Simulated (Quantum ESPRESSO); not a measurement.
# CSO under changes of volume

One of the cells (25.353 Å³/atom); the others are scaled copies at fixed shape and fractional positions:

```
S O C
1.0
     3.29399    1.90179    2.02352
    -3.29399    1.90179    2.02352
     0.00000   -3.80357    2.02352
S O C
1 1 1
Direct
  0.54100 0.54100 0.54100
  0.99149 0.99149 0.99149
  0.79770 0.79770 0.79770
```

The cell comes from a database or a generator and needn't be the stable form of this composition.

* Program: Quantum ESPRESSO 7.5
* Functional: PBEsol
* Potentials or basis: GBRV 1.5 PBEsol
* Cutoff: 612 eV
* Density cutoff: 4898 eV
* k mesh: 7 × 7 × 7
* Occupations: fermi-dirac, width 0.05 eV
* Spin: no spin polarisation

```csv
volume (Å³/atom),energy over the lowest point (meV/atom),pressure (GPa),gap on the mesh (eV),largest force (eV/Å)
23.831,?,?,?,?
24.338,5.74,2.3,5.00,1.236
24.845,0.65,0.8,4.96,0.635
25.353,0.00,-0.5,4.91,0.640
25.860,3.37,-1.7,4.86,1.335
26.367,10.38,-2.8,4.81,2.055
26.874,20.70,-3.8,4.77,2.726
```

Task: What does the run at 23.831 Å³/atom give?

Result: Energy over the lowest point 15.72 meV/atom; pressure 3.9 GPa; gap on the mesh 5.05 eV; largest force 2.105 eV/Å.

Worked out: A Birch-Murnaghan fit of order 3 (a polynomial in V^(-2/3)) to the other rows has its minimum at 25.18 Å³/atom with B0 = V·E''(V) = 65 GPa and B' = 3.9 at fixed shape and positions, which overstates the stiffness. It gives 15.72 meV/atom at 23.831 Å³/atom, against the run's 15.72, and -dE/dV = 4.0 GPa, against 3.9. A straight line through the other rows of the gap, of slope -2.38 eV per unit of ln V, extrapolates to 5.05 eV, against the run's 5.05.

Energies are extrapolated to zero smearing.

Caveats: an odd mesh through Γ misses points on the zone boundary, where band edges often lie; forces of over 1 eV/Å show positions far from the minimum, so gaps and moduli don't describe the material at rest (some runs).

Time and hardware: 7 timed runs behind this (PBEsol single point; inputs of 3 atoms) needed 19 to 20 s of wall time each (median 19 s), on 2 MPI ranks of Arm Neoverse V1. Launch command: `OMP_NUM_THREADS=1 mpirun -n 2 pw.x -nk 2 -in pw.in > pw.out`. The hosts were shared with other jobs.
